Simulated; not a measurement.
# TePt: the effect of functional

TePt:

```
CELL_PARAMETERS angstrom
1.96827 1.13638 6.61633
-1.96827 1.13638 6.61633
0.00000 -2.27276 6.61633
ATOMIC_POSITIONS crystal
Pt 0.12967 0.12967 0.12967
Pt 0.87033 0.87033 0.87033
Te 0.40200 0.40200 0.40200
Te 0.59800 0.59800 0.59800
```

The cell isn't the ideal one: volume scaled by 0.98.

Alike in all runs:

```yaml
Program: an electronic-structure code
Task: single point
Potentials_or_basis: all-electron LAPW, scalar-relativistic
Cutoff: 293 eV (chosen from the basis error)
Basis_error_allowed: 0.002 eV/atom
k_mesh: 8 × 8 × 8
Occupations: fermi-dirac, width 0.05 eV
Spin: no spin polarisation
```

**Question.** One run gave: pressure 5.6 GPa; largest force 0.38 eV/Å. Which functional did it use?
A. PBEsol
B. r2SCAN
C. LDA

**Answer.** B.

```tsv
functional	pressure (GPa)	largest force (eV/Å)
LDA	-0.2	0.22
PBEsol	2.4	0.34
r2SCAN	5.6	0.38
```

Wall times with 4 atoms in the input: LDA single point, 38 s; PBEsol single point, 41 s; r2SCAN single point, 48 s. They ran on 2 threads of Intel Xeon Platinum 8488C (Sapphire Rapids). This isn't a like-for-like benchmark. The hosts were shared, and the program was a development build.
